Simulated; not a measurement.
**Epitaxial strain in Ti: moduli and critical thickness**

These are results of DFT PBEsol, scalar-relativistic, plane waves, PAW, not measurements. Run with 420 eV cutoff, 24×24×12 k-mesh, Gaussian smearing of 0.10 eV, no spin polarisation.

Starting point, cell and atoms relaxed:

```
Ti
1.0
     2.90044    0.00000    0.00000
    -1.45022    2.51185    0.00000
     0.00000    0.00000    4.59099
Ti
2
Direct
  0.33333 0.66667 0.25000
  0.66667 0.33333 0.75000
```

The a-b plane is strained alike in both directions, as on a substrate, while c and the atoms relax within the symmetry that the strain leaves. Stress is positive in compression; energies are free energies at the smearing used, per atom. In a metal the modulus and the response of c depend on the k mesh and the smearing, and in simple metals such as Al they can be off by tens of per cent.

```csv
strain (%),c (Å),σ in plane (GPa),ΔE (meV/atom)
-3.0,4.7138,6.44,20.16
-2.0,4.6699,4.29,9.01
-1.0,4.6281,2.16,2.29
+0.0,4.5910,0.03,0.00
+1.0,4.5532,-1.97,2.03
+2.0,4.5164,-3.84,8.14
+3.0,4.4804,-5.59,18.05
```

**Question.** Get the biaxial modulus twice, from the stresses and from the energies of the innermost pair.

**Answer.** From stress: M = −Δσ/Δε = (2.16 − (-1.97)) / 0.020 = 207 GPa. Two in-plane directions each store σε/2, so the energy density is Mε²: M = (mean ΔE)/(V ε²) = 2.16 meV / (16.724 Å³ × 0.010²) × 0.16022 GPa Å³/meV = 207 GPa. The two agree.

**Question.** How well does Mε², with M from the stresses, predict the outermost points?

**Answer.** 19.4 meV predicted against 20.2 computed at -3.0 %; 19.4 meV predicted against 18.1 computed at +3.0 %. The departures hold terms beyond second order and the noise of the energies.

**Question.** How does c respond, and up to what thickness can a film with 1 % or 2 % misfit stay coherent on a thick substrate?

**Answer.** c answers with ε_c = −0.82 ε. In an isotropic solid that ratio is 2ν/(1 − ν), so ν = r/(2 + r) = 0.29. A film of thickness h stores Mε²h per area, 20.7 mJ/m² per nm at 1 %. The Matthews–Blakeslee balance for pure edge misfit dislocations, h = b/(8πf(1 + ν)) × (ln(h/b) + 1), with b taken as the in-plane vector a = 2.90 Å, solved by iteration, gives 3.0 nm at f = 1 % and 1.0 nm at 2 %. This is an isotropic estimate in which the moduli cancel; the real Burgers vector, glide system, anisotropy and slow kinetics can shift it by a factor of a few, mostly upward.

Cost: 7 runs of about 5 core-minutes in all, on Arm Neoverse V2 (shared hosts).